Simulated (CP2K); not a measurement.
**SnS2 (Berndtite-2T) under changes of volume**

One of the cells (22.432 Å³/atom); the others are scaled copies at fixed shape and fractional positions:

```xyz
3
Lattice="3.6390 0.0000 0.0000 -1.8195 3.1515 0.0000 0.0000 0.0000 5.8680" Properties=species:S:1:pos:R:3 pbc="T T T"
Sn    0.0000    0.0000    0.0000
S     1.8195    1.0505    4.4010
S     0.0000    2.1010    1.4670
```

| Property | Result |
| --- | --- |
| Program | CP2K 2026.2 |
| Functional | PBE |
| Potentials or basis | POTENTIAL_UZH Sn GTH-PBE-q14, S GTH-PBE-q6; TZVP-MOLOPT-PBE-GTH basis |
| Density cutoff | 8163 eV |
| k mesh | 8 × 8 × 5 |
| Occupations | fermi-dirac, width 0.05 eV |
| Spin | no spin polarisation |

| volume (Å³/atom) | energy over the lowest point (meV/atom) | pressure (GPa) | gap on the mesh (eV) | largest force (eV/Å) |
| --- | --- | --- | --- | --- |
| 21.086 | ? | ? | ? | ? |
| 21.535 | 62.73 | 9.4 | 1.39 | 0.899 |
| 21.983 | 39.53 | 7.2 | 1.35 | 0.666 |
| 22.432 | 22.24 | 5.2 | 1.30 | 0.451 |
| 22.880 | 10.24 | 3.4 | 1.26 | 0.253 |
| 23.329 | 2.99 | 1.8 | 1.22 | 0.072 |
| 23.778 | 0.00 | 0.4 | 1.17 | 0.096 |

Task: What does the run at 21.086 Å³/atom give?

Result: Energy over the lowest point 92.51 meV/atom; pressure 11.9 GPa; gap on the mesh 1.43 eV; largest force 1.152 eV/Å.

Worked out: A Birch-Murnaghan fit of order 3 (a polynomial in V^(-2/3)) to the other rows has its minimum at 23.90 Å³/atom, just outside them, with B0 = V·E''(V) = 70 GPa and B' = 4.8 at fixed shape and positions, which overstates the stiffness. It gives 92.59 meV/atom at 21.086 Å³/atom, against the run's 92.51, and -dE/dV = 11.9 GPa, against 11.9. A straight line through the other rows of the gap, of slope -2.21 eV per unit of ln V, extrapolates to 1.44 eV, against the run's 1.43.

Energies are extrapolated to zero smearing.

Caveats: spin-orbit coupling is left out, which moves the levels of the heavy elements; an odd mesh through Γ misses points on the zone boundary, where band edges often lie; this functional lacks dispersion, which binds the layers, so the pressure and a relaxed spacing across them are unreliable; the basis of atomic orbitals isn't converged, which shifts pressures, moduli and gaps; forces of over 1 eV/Å show positions far from the minimum, so gaps and moduli don't describe the material at rest (some runs).

Time and hardware: 7 timed runs behind this (PBE single point; inputs of 3 atoms) took 28 to 38 s of wall time each (median 30 s), on one thread of Arm Neoverse V2. Launch command: `OMP_NUM_THREADS=1 cp2k.psmp -i sns2_eos.inp -o sns2_eos.out`. The hosts were shared with other jobs.
